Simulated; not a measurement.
The calculation used DFT PBEsol, scalar-relativistic, plane waves, PAW.

Settings: cutoff 420 eV, Γ-centred mesh 9×9×9 on the computed 4-atom cell, Gaussian smearing of 0.02 eV; no spin polarisation.

```xyz
4
Lattice="1.6054 0.9269 5.8256 -1.6054 0.9269 5.8256 0.0000 -1.8538 5.8256" Properties=species:S:1:pos:R:3 pbc="T T T"
Na    0.0000    0.0000    8.7384
Sc    0.0000    0.0000    0.0000
O     0.0000    0.0000    4.4878
O     0.0000    0.0000   12.9890
```

(1) Is this geometry at equilibrium? Which atom feels the largest force?

(2) Give all forces and the stress.

Answers

(1) It isn't. Atom 3 (O) feels (0.00, 0.00, 2.82) eV/Å, 2.817 eV/Å in size, and symmetry-related atoms feel the same size.

(2)
```json
{"atom": "Na1", "Fx": "0.000", "Fy": "0.000", "Fz": "0.000"}
{"atom": "Sc2", "Fx": "0.000", "Fy": "0.000", "Fz": "0.000"}
{"atom": "O3", "Fx": "0.000", "Fy": "0.000", "Fz": "2.817"}
{"atom": "O4", "Fx": "0.000", "Fy": "0.000", "Fz": "-2.817"}
```
Stress (GPa, compression positive):
```
-11.62   0.00   0.00
  0.00 -11.62   0.00
  0.00   0.00 -26.64
```

Run time: the PBEsol single point behind this (4 atoms in its input) took 6.5 s of wall time on one thread (processor not recorded). Launch command: `dft run input.yaml --threads 1 --pin off --max-ram 1331MiB --backend cpu --events-out ev --progress --plain --runs-dir out`. The program was a development build.
